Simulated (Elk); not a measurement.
## AlN: equation of state with PBEsol

The system is AlN.

```
Al N
1.0
     0.00000    2.18399    2.18399
     2.18399    0.00000    2.18399
     2.18399    2.18399    0.00000
Al N
1 1
Direct
  0.00000 0.00000 0.00000
  0.25000 0.25000 0.25000
```

Measurements of this composition are mostly on another form, of space group No. 186.

```yaml
Program: Elk 11.2.3 (patched build)
Task: equation of state
Functional: PBEsol
Potentials_or_basis: APW+lo converged
rgkmax: 10
k_mesh: 10 × 10 × 10
Occupations: fermi-dirac, width 0.05 eV
Spin: no spin polarisation
Local_orbitals_added_to_the_species_files: "[\"Al d\"]"
Muffin-tin_radii: Al 1.83, N 1.5 bohr
gmaxvr: 20
lmaxapw: 10
lmaxo: 8
nrmtscf: 1.5
nxlo: 2
lorbcnd: yes
nempty: 8
epspot: 1e-06
epsengy: 1e-05
maxscl: 120
tforce: yes
```

| Quantity | Value |
| --- | --- |
| Equilibrium volume | 10.48 Å³/atom |
| Bulk modulus | 200 GPa |
| Pressure derivative of the bulk modulus | 3.9 |

Energy against volume, from the lowest point:
```
volume (Å³/atom)  energy (meV/atom)
           9.792              31.62
          10.001              14.78
          10.209               4.44
          10.417               0.00
          10.626               0.90
          10.834               6.65
          11.042              16.80
```

All runs of the series together: 29 min on 2 threads of Arm Neoverse V2, on a shared host.
